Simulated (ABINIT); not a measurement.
A run of ABINIT 10.8.3 (patched build) is set up as follows.

The input run.abi:

```
# Pseudopotentials
pp_dirpath "./"
pseudos "I.GGA_PBE-JTH.xml, K.GGA_PBE-JTH.xml"

# Structure
acell 4.29119666 4.29119666 4.29119666 Angstrom
rprim
     1.0000000000     0.0000000000     0.0000000000
     0.0000000000     1.0000000000     0.0000000000
     0.0000000000     0.0000000000     1.0000000000
ntypat 2
znucl 53 19
natom 2
typat 1 2
xred
     0.5074420000     0.4867770000     0.4926840000
     0.0017920000     0.0069230000     0.0096000000
chkprim 0
chksymtnons 0
tolsym 1.0e-6

# Plane-wave basis
ecut 435.382180 eV
pawecutdg 32.0

# k points
kptopt 1
ngkpt 6 6 6
nshiftk 1
shiftk 0.0 0.0 0.0

# Exchange and correlation
ixc 11

# Bands and occupations
nband 12
occopt 3
tsmear 0.05 eV

# SCF cycle
nstep 100
tolvrs 1.0e-9

# Output
iomode 3
prtwf 0
prteig 0
prtebands 0
prtden 1
prtvha 1
prtvclmb 1
prtpot 1
```

Potentials or basis: JTH PAW PBE v2.0.

The run is started by

```console
$ abinit run.abi > log 2>&1
```

Problem. Predict the pressure.

Solution. 0.5 GPa.

Problem. Estimate the band gap on the k mesh.

Solution. 3.34 eV, indirect (least direct gap 3.69 eV).

Problem. Estimate the largest force.

Solution. 0.068 eV/Å.

Forces on the atoms (eV/Å):
```
I   -0.014  0.052  0.043
K    0.014 -0.052 -0.043
```

Caveat: spin-orbit coupling is left out, which moves the levels of the heavy elements. A k mesh can miss the band edges.

Timing: the PBE single point behind this (2 atoms in its input) took 96 s on one thread of Arm Neoverse N1. The host was shared with other jobs.
